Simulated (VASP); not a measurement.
# CaSe (F-43m) in VASP: reference runs

Aim: a first look at CaSe with PBE, on the cell as given and on a disturbed one.

Program: VASP 6.6.1. These are calculated values, not measurements. Logs are shortened: lines on timing, memory, paths and dates and some standing lists are left out, and cuts for length are marked.

### Step 1. The crystal as given

The structure is cubic, space group F-43m (No. 216). Conventional cell: a = 6.600 Å, b = 6.600 Å, c = 6.600 Å, α = 90.00°, β = 90.00°, γ = 90.00°. Se (site symmetry -43m) has 4 Ca at 2.86 Å as nearest neighbours. Ca (site symmetry -43m) is surrounded by 4 Se at 2.86 Å.

The cell comes from a database or a generator and needn't be the stable form of this composition.

### Step 2. Single point, PBE

Contents of INCAR:

```
ALGO = Normal ; EDIFF = 1E-7
ENCUT = 520 ; GGA = PE
ISIF = 2 ; ISMEAR = -1
LASPH = T ; LCHARG = F
LREAL = F ; LWAVE = F
NBANDS = 15 ; NELM = 80
PREC = Accurate ; SIGMA = 0.05
```

Contents of KPOINTS:

```
k-points
0
Gamma
  7 7 7
```

Contents of POSCAR:

```
CaSe
1.0
    0.0000000000      3.3000000000      3.3000000000
    3.3000000000      0.0000000000      3.3000000000
    3.3000000000      3.3000000000      0.0000000000
Se Ca
1 1
Direct
    0.2500000000      0.2500000000      0.2500000000
    0.0000000000      0.0000000000      0.0000000000
```

Potentials or basis: VASP PAW PBE potentials, release 64 (Se, Ca_sv).

Run with:

```sh
$ cat potpaw_PBE.64/Se/POTCAR potpaw_PBE.64/Ca_sv/POTCAR > POTCAR
$ mpirun -np 1 vasp_std > vasp.out
```

OUTCAR:

```text
EDIFF = 1E-7
   ENCUT = 520
   GGA = PE
   ISIF = 2
   ISMEAR = -1
   LASPH = T
   LREAL = F
   NELM = 80
   PREC = Accurate

 ion  position               nearest neighbor table
   1  0.250  0.250  0.250-   2 2.86   2 2.86   2 2.86   2 2.86
   2  0.000  0.000  0.000-   1 2.86   1 2.86   1 2.86   1 2.86

  LATTYP: Found a face centered cubic cell.
 ALAT       =     6.6000000000

  Lattice vectors:

 A1 = (   0.0000000000,   3.3000000000,   3.3000000000)
 A2 = (   3.3000000000,   0.0000000000,   3.3000000000)
 A3 = (   3.3000000000,   3.3000000000,   0.0000000000)

Analysis of symmetry for initial positions (statically):
=====================================================================
 Subroutine PRICEL returns:
 Original cell was already a primitive cell.

 Routine SETGRP: Setting up the symmetry group for a
 face centered cubic supercell.

 Subroutine GETGRP returns: Found 24 space group operations
 (whereof 24 operations were pure point group operations)
 out of a pool of 48 trial point group operations.

The static configuration has the point symmetry T_d .

Analysis of symmetry for dynamics (positions and initial velocities):
=====================================================================
 Subroutine PRICEL returns:
 Original cell was already a primitive cell.

 Routine SETGRP: Setting up the symmetry group for a
 face centered cubic supercell.

 Subroutine GETGRP returns: Found 24 space group operations
 (whereof 24 operations were pure point group operations)
 out of a pool of 48 trial point group operations.

The dynamic configuration has the point symmetry T_d .

 Subroutine INISYM returns: Found 24 space group operations
 (whereof 24 operations are pure point group operations),
 and found     1 'primitive' translations

----------------------------------------------------------------------------------------

                                     Primitive cell

  volume of cell :      71.8740

  direct lattice vectors                    reciprocal lattice vectors
     0.000000000  3.300000000  3.300000000    -0.151515152  0.151515152  0.151515152
     3.300000000  0.000000000  3.300000000     0.151515152 -0.151515152  0.151515152
     3.300000000  3.300000000  0.000000000     0.151515152  0.151515152 -0.151515152

  length of vectors
     4.666904756  4.666904756  4.666904756     0.262431941  0.262431941  0.262431941

  position of ions in fractional coordinates (direct lattice)
     0.250000000  0.250000000  0.250000000
     0.000000000  0.000000000  0.000000000

  ion indices of the primitive-cell ions
   primitive index   ion index
                 1           1
                 2           2

----------------------------------------------------------------------------------------

 KPOINTS: k-points

Automatic generation of k-mesh.
 Grid dimensions read from file:
 generate k-points for:    7    7    7

 Generating k-lattice:

  Cartesian coordinates                     Fractional coordinates (reciprocal lattice)
    -0.021645022  0.021645022  0.021645022     0.142857143  0.000000000  0.000000000
     0.021645022 -0.021645022  0.021645022     0.000000000  0.142857143  0.000000000
     0.021645022  0.021645022 -0.021645022     0.000000000  0.000000000  0.142857143

  Length of vectors
     0.037490277  0.037490277  0.037490277

  Shift w.r.t. Gamma in fractional coordinates (k-lattice)
     0.000000000  0.000000000  0.000000000

 Subroutine IBZKPT returns following result:
 ===========================================

 Found     20 irreducible k-points:

 Following reciprocal coordinates:
            Coordinates               Weight
  0.000000  0.000000  0.000000      1.000000
  0.142857  0.000000  0.000000      8.000000
  0.285714  0.000000  0.000000      8.000000
  0.428571  0.000000  0.000000      8.000000
  0.142857  0.142857  0.000000      6.000000
  0.285714  0.142857  0.000000     24.000000
[... 12 lines left out ...]
 -0.428571  0.428571  0.142857     24.000000
 -0.285714  0.428571  0.142857     24.000000
   k-points           NKPTS =     20   k-points in BZ     NKDIM =     20   number of bands    NBANDS=     15
   number of dos      NEDOS =    301   number of ions     NIONS =      2
   total plane-waves  NPLWV =  46656
   dimension x,y,z NGX =    36 NGY =   36 NGZ =   36
   dimension x,y,z NGXF=    72 NGYF=   72 NGZF=   72
   ions per type =               1   1
   NGX,Y,Z   is equivalent  to a cutoff of  12.82, 12.82, 12.82 a.u.
   NGXF,Y,Z  is equivalent  to a cutoff of  25.65, 25.65, 25.65 a.u.
 SYSTEM =  unknown system
   PREC   = accura    normal or accurate (medium, high low for compatibility)
   ISTART =      0    job   : 0-new  1-cont  2-samecut
   ICHARG =      2    charge: 1-file 2-atom 10-const
   ISPIN  =      1    spin polarized calculation?
   LNONCOLLINEAR =      F non collinear calculations
   LSORBIT =      F    spin-orbit coupling
   LASPH  =      T    aspherical Exc in radial PAW
   ENCUT  =  520.0 eV  38.22 Ry    6.18 a.u.   8.68  8.68  8.68*2*pi/ulx,y,z
   NELM   =     80;   NELMIN=  2; NELMDL= -5     # of ELM steps
   EDIFF  = 0.1E-06   stopping-criterion for ELM
   LREAL  =      F    real-space projection
   EDIFFG = 0.1E-05   stopping-criterion for IOM
   NSW    =      0    number of steps for IOM
   IBRION =     -1    ionic relax: 0-MD 1-quasi-New 2-CG
   NFREE  =      0    steps in history (QN), initial steepest desc. (CG)
   ISIF   =      2    stress and relaxation
   ISYM   =      2    0-nonsym 1-usesym 2-fastsym
   POTIM  = 0.5000    time-step for ionic-motion
   TEBEG  =    0.0;   TEEND  =   0.0 temperature during run
   PSTRESS=    0.0 pullay stress
   NELECT =      16.0000    total number of electrons
   NUPDOWN=      -1.0000    fix difference up-down
   EMIN   =  10.00;   EMAX   =-10.00  energy-range for DOS
   EFERMI =   0.00;   METHOD = LEGACY
   ISMEAR =    -1;   SIGMA  =   0.05  broadening in eV -4-tet -1-fermi 0-gaus
   EFERMI_NEDOS =   21; number of points for ismear=-14 and -15
   IALGO  =     38    algorithm
   IMIX   =      4    mixing-type and parameters
     AMIX     =   0.40;   BMIX     =  1.00
     AMIX_MAG =   1.60;   BMIX_MAG =  1.00
  volume/ion in A,a.u.               =      35.94       242.51
  Fermi-wavevector in a.u.,A,eV,Ry     =   0.992181  1.874950 13.393889  0.984423
  Thomas-Fermi vector in A             =   2.123975
   LORBIT       =      0    0 simple, 1 ext, 2 COOP (PROOUT), +10 PAW based schemes
   GGA     = PE    functional components
   LHFCALC =     F    Hartree Fock is set to
   AEXX    =    0.0000 exact exchange contribution
   IVDW    =     0    specifies the selected vdW correction
   LEPSILON=     F    determine dielectric tensor
   LRPA    =     F    only Hartree local field effects (RPA)
 non-spin polarized calculation
  energy-cutoff  :      520.00
  volume of cell :       71.87
 maximum number of plane-waves:      1948
   NGX = 17   NGY = 17   NGZ = 17

 number of electron      16.0000001 magnetization

 Free energy of the ion-electron system (eV)
  ---------------------------------------------------
  ext. energy  EPLUGINS =         0.00000000
  ---------------------------------------------------
  free energy    TOTEN  =        -8.96991503 eV

  energy without entropy =       -8.96991503  energy(sigma->0) =       -8.96991503

 E-fermi :   0.8983     XC(G=0):  -7.5517

 val. band max:       -0.3734879970   @ k =  -0.2857   0.2857   0.0000
 cond. band min:       2.7719007835   @ k =   0.0000   0.0000   0.0000
 fundamental gap:      3.1453887805
 Fermi energy:         0.8982827532

 k-point     1 :       0.0000    0.0000    0.0000
  band No.  band energies     occupation
      1     -39.5124      2.00000
      2     -20.5248      2.00000
      3     -20.5248      2.00000
      4     -20.5248      2.00000
      5     -10.6819      2.00000
      6      -0.4638      2.00000
      7      -0.4638      2.00000
      8      -0.4638      2.00000
      9       2.7719      0.00000
     10       4.9597      0.00000
     11       4.9597      0.00000
     12       6.9221      0.00000
     13       6.9221      0.00000
     14       6.9221      0.00000
     15       8.6204      0.00000

 k-point     2 :       0.1429    0.0000    0.0000
  band No.  band energies     occupation
      1     -39.5121      2.00000
      2     -20.5326      2.00000
      3     -20.5258      2.00000
      4     -20.5258      2.00000
      5     -10.6363      2.00000
      6      -0.7757      2.00000
      7      -0.4469      2.00000
      8      -0.4469      2.00000
      9       3.3543      0.00000
     10       4.8671      0.00000
     11       4.8671      0.00000
     12       6.5712      0.00000
     13       6.9193      0.00000
     14       6.9193      0.00000
     15       8.0834      0.00000

 k-point     3 :       0.2857    0.0000    0.0000
  band No.  band energies     occupation
      1     -39.5114      2.00000
      2     -20.5498      2.00000
      3     -20.5279      2.00000
      4     -20.5279      2.00000
      5     -10.5327      2.00000
      6      -1.2589      2.00000
      7      -0.4136      2.00000
      8      -0.4136      2.00000
      9       4.3603      0.00000
     10       4.8271      0.00000
     11       4.8271      0.00000
     12       5.8567      0.00000
     13       6.5778      0.00000
     14       6.5778      0.00000
     15       7.6128      0.00000

 k-point     4 :       0.4286    0.0000    0.0000
  band No.  band energies     occupation
      1     -39.5109      2.00000
      2     -20.5635      2.00000
      3     -20.5296      2.00000
      4     -20.5296      2.00000
      5     -10.4487      2.00000
      6      -1.5358      2.00000
      7      -0.3918      2.00000
      8      -0.3918      2.00000
      9       4.6783      0.00000
     10       5.0089      0.00000
     11       5.0089      0.00000
     12       5.4259      0.00000
     13       6.0392      0.00000
     14       6.0392      0.00000
     15       8.1819      0.00000
[... 235 lines left out ...]
 k-point    18 :      -0.4286    0.2857    0.1429
  band No.  band energies     occupation
      1     -39.5106      2.00000
      2     -20.5614      2.00000
      3     -20.5393      2.00000
      4     -20.5329      2.00000
      5     -10.3974      2.00000
      6      -1.3139      2.00000
      7      -0.7906      2.00000
      8      -0.4074      2.00000
      9       3.8562      0.00000
     10       4.6468      0.00000
     11       5.2273      0.00000
     12       6.0350      0.00000
     13       6.2855      0.00000
     14       6.7695      0.00000
     15       8.4269      0.00000

 k-point    19 :      -0.4286    0.4286    0.1429
  band No.  band energies     occupation
      1     -39.5104      2.00000
      2     -20.5636      2.00000
      3     -20.5395      2.00000
      4     -20.5361      2.00000
      5     -10.3703      2.00000
      6      -1.4005      2.00000
      7      -0.6708      2.00000
      8      -0.4450      2.00000
      9       3.3982      0.00000
     10       4.6013      0.00000
     11       5.4667      0.00000
     12       5.8221      0.00000
     13       6.1485      0.00000
     14       7.3982      0.00000
     15       8.6335      0.00000

 k-point    20 :      -0.2857    0.4286    0.1429
  band No.  band energies     occupation
      1     -39.5104      2.00000
      2     -20.5623      2.00000
      3     -20.5427      2.00000
      4     -20.5356      2.00000
      5     -10.3635      2.00000
      6      -1.1596      2.00000
      7      -0.9903      2.00000
      8      -0.4422      2.00000
      9       3.4689      0.00000
     10       4.6054      0.00000
     11       5.3079      0.00000
     12       5.9170      0.00000
     13       6.3046      0.00000
     14       7.8394      0.00000
     15       8.3039      0.00000

------------------------ aborting loop because EDIFF is reached ----------------------------------------

  FORCE on cell =-STRESS in cart. coord.  units (eV):
  Direction    XX          YY          ZZ          XY          YZ          ZX
  --------------------------------------------------------------------------------------
  -------------------------------------------------------------------------------------
  Total       -0.0318734     -0.0318734     -0.0318734      0.0000000      0.0000000      0.0000000
  in kB       -0.7105050     -0.7105050     -0.7105050      0.0000000      0.0000000      0.0000000
  external PRESSURE =      -0.7105050 kB  Pullay stress =       0.0000000 kB

 VOLUME and BASIS-vectors are now :
 -----------------------------------------------------------------------------
  energy-cutoff  :      520.00
  volume of cell :       71.87
      direct lattice vectors                 reciprocal lattice vectors
     0.000000000  3.300000000  3.300000000    -0.151515152  0.151515152  0.151515152
     3.300000000  0.000000000  3.300000000     0.151515152 -0.151515152  0.151515152
     3.300000000  3.300000000  0.000000000     0.151515152  0.151515152 -0.151515152

 POSITION                                       TOTAL-FORCE (eV/Angst)
 -----------------------------------------------------------------------------------
      1.65000      1.65000      1.65000         0.000000      0.000000      0.000000
      0.00000      0.00000      0.00000        -0.000000     -0.000000     -0.000000
 -----------------------------------------------------------------------------------
    total drift:                                0.000000      0.000000      0.000000

  FREE ENERGIE OF THE ION-ELECTRON SYSTEM (eV)
  ---------------------------------------------------
  free  energy   TOTEN  =        -8.9699150284 eV

  energy  without entropy=       -8.9699150284  energy(sigma->0) =       -8.96991503
```

It took 26 s on 1 thread of Intel Xeon Platinum 8488C (Sapphire Rapids), shared host; peak memory 0.21 GiB.

What came out:

| Item | Value |
| --- | --- |
| Free energy | -8.9699 eV |
| Pressure | -0.1 GPa |
| Band gap on the k mesh | 3.15 eV, indirect (least direct gap 3.24 eV) |

Levels at points of the mesh, in eV from the valence-band top:
| k point | band 5 | band 6 | band 7 | band 8 | band 9 | band 10 | band 11 | band 12 |
| --- | --- | --- | --- | --- | --- | --- | --- | --- |
| (0.00, 0.00, 0.00) | -10.31 | -0.09 | -0.09 | -0.09 | 3.15 | 5.33 | 5.33 | 7.30 |

Caveat: an odd mesh through Γ misses points on the zone boundary, where band edges often lie. PBE gaps usually lie below the measured ones, often by a third to a half.

### Step 3. Single point, PBE (atoms moved at random, drawn with an rms of 0.05 Å)

Contents of INCAR:

```
PREC = Accurate
ENCUT = 520
EDIFF = 1E-7
ISMEAR = -1
SIGMA = 0.05
LREAL = False
LASPH = True
NELM = 80
ALGO = Normal
ISIF = 2
LWAVE = False
LCHARG = False
GGA = PE
NBANDS = 15
```

Contents of KPOINTS:

```
Automatic mesh
0
Gamma
  7 7 7
```

Contents of POSCAR:

```
CaSe
1.0
    0.0000000000      3.3000000000      3.3000000000
    3.3000000000      0.0000000000      3.3000000000
    3.3000000000      3.3000000000      0.0000000000
Se Ca
1 1
Direct
    0.2560600000      0.2436490000      0.2471430000
   -0.0072590000      0.0073660000     -0.0031510000
```

Potentials or basis: VASP PAW PBE potentials, release 64 (Se, Ca_sv).

Run with:

```sh
$ cat potpaw_PBE.64/Se/POTCAR potpaw_PBE.64/Ca_sv/POTCAR > POTCAR
$ mpirun -np 1 vasp_std > vasp.out
```

It took 2.8 min on 1 thread of Intel Xeon Platinum 8488C (Sapphire Rapids), shared host; peak memory 0.34 GiB.

Results (log left out):

```yaml
Free_energy: -8.9624 eV
Pressure: 0.0 GPa
Largest_force: 0.238 eV/Å
Band_gap_on_the_k_mesh: 3.12 eV, indirect (least direct gap 3.19 eV)
```

Forces in eV/Å, atoms in the order of the input:
```
Se   0.167 -0.169 -0.017
Ca  -0.167  0.169  0.017
```

Stress tensor (GPa, compression positive):
```
-0.04 -0.03 -0.52
-0.03 -0.04  0.51
-0.52  0.51 -0.01
```

Levels at points of the mesh, in eV from the valence-band top:
| k point | band 6 | band 7 | band 8 | band 9 | band 10 | band 11 |
| --- | --- | --- | --- | --- | --- | --- |
| (0.00, 0.00, 0.00) | -0.16 | -0.12 | -0.07 | 3.12 | 5.31 | 5.31 |

Caveat: an odd mesh through Γ misses points on the zone boundary, where band edges often lie.
